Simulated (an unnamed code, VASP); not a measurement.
**CdS: VASP beside the unnamed code**

```
Cd S
1.0
     0.00000    2.74750    2.74750
     2.74750    0.00000    2.74750
     2.74750    2.74750    0.00000
Cd S
1 1
Direct
  0.00000 0.00000 0.00000
  0.50000 0.50000 0.50000
```

Measurements of this composition are mostly on another form, of space group No. 186.

Alike in both runs: functional PBE; k mesh 12 × 12 × 12; occupations gaussian, width 0.01 eV; no spin polarisation.

The unnamed code relaxed the structure, and its values are those at the end. VASP's run is a single point on that final structure, the one shown.

|  | VASP | unnamed code |
| --- | --- | --- |
| version | VASP 6.6.1 | unnamed code |
| potentials or method | VASP PAW PBE potentials, release 64 (Cd, S) | scalar-relativistic, plane waves, PAW |
| plane-wave cutoff (eV) | 520 | 420 |
| valence electrons in the cell | 18 | 26 |

VASP gave:

| Quantity | Value |
| --- | --- |
| gap on the k mesh at the Fermi level (eV) | 0.25 |
| least direct gap on the mesh (eV) | 1.57 |
| pressure (GPa) | 0.4 |

Estimate the unnamed code's values.

gap on the k mesh at the Fermi level (eV): 0.26; least direct gap on the mesh (eV): 1.60; pressure (GPa): 0.0.

With one functional, cell and mesh, what is left measures potentials, basis and numerics. The two sets of potentials don't hold the same shells in valence.

A k mesh can miss the band edges. PBE gaps usually lie below the measured ones, often by a third to a half.

Time and hardware:

|  | VASP | unnamed code |
| --- | --- | --- |
| wall time | not given | 8.6 s |
| run on | 1 core | 1 thread |
| processor | Intel Xeon Platinum 8559C (Emerald Rapids) | Arm Neoverse V2 |
| launch command | `mpirun -np 1 vasp_std > vasp.out` | `dft run input.yaml --threads 1 --pin off --max-ram 2560MiB --backend cpu --events-out ev --progress --plain --runs-dir out` |

Each time is that of a single run on a host shared with other jobs, which can slow it. The unnamed code's time covers its whole relaxation, of 4 steps. The unnamed code was a development build.
